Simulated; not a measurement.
The system is TiSi.

```
Ti Si
1.0
     3.79895    0.00000    0.00000
     0.00000    1.80670    2.13948
     0.00000   -1.80670    2.13948
Ti Si
1 1
Direct
  0.00000 0.04484 0.04484
  0.50000 0.55666 0.55666
```

The cell comes from a database or a generator and needn't be the stable form of this composition.

```yaml
Program: an electronic-structure code
Task: relaxation of cell and atoms
Functional: HSE06
Potentials_or_basis: built-in PAW
Cutoff: "420 eV (not typed: the program's choice for these potentials)"
k_mesh: 4 × 5 × 5
Occupations: fermi-dirac, width 0.05 eV
Spin: no spin polarisation
```

At the start: volume 14.68 Å³/atom.

Where does the relaxation end?

It ends after 7 steps and the volume is 14.59 Å³/atom (-0.6 %); space group Cmmm (No. 65, to 0.05 Å).

Step by step:
```csv
step,energy change (eV),largest force (eV/Å),volume (Å³)
1,0.0000,0.0214,29.37
2,-0.0305,0.0619,29.19
3,-0.0314,0.0370,29.19
4,-0.0322,0.0183,29.17
5,-0.0323,0.0007,29.18
6,-0.0323,0.0002,29.18
7,-0.0323,0.0000,29.18
```

Final structure:
```
CELL_PARAMETERS angstrom
3.70041 0.00000 0.00000
0.00000 1.78984 2.20302
0.00000 -1.78984 2.20302
ATOMIC_POSITIONS crystal
Ti 0.00000 0.05075 0.05075
Si 0.50000 0.55075 0.55075
```

Caveat: the k mesh is coarse (spacing up to 0.46 Å⁻¹), so the values aren't converged, least of all with exact exchange; the plane-wave basis is chosen anew once the cell has moved, so the energies of steps on either side of that aren't comparable; the PAW data sets come from PBE, with cores solved anew for the run's functional, which leaves a small shift of forces and pressure.

Cost: the HSE06 cell relaxation behind this (2 atoms in its input) took 37 s (wall time) on one NVIDIA H100 GPU, with 2 threads of AMD EPYC 7R13 (Zen 3). The host was shared, so the time is rough. The program was a development build.
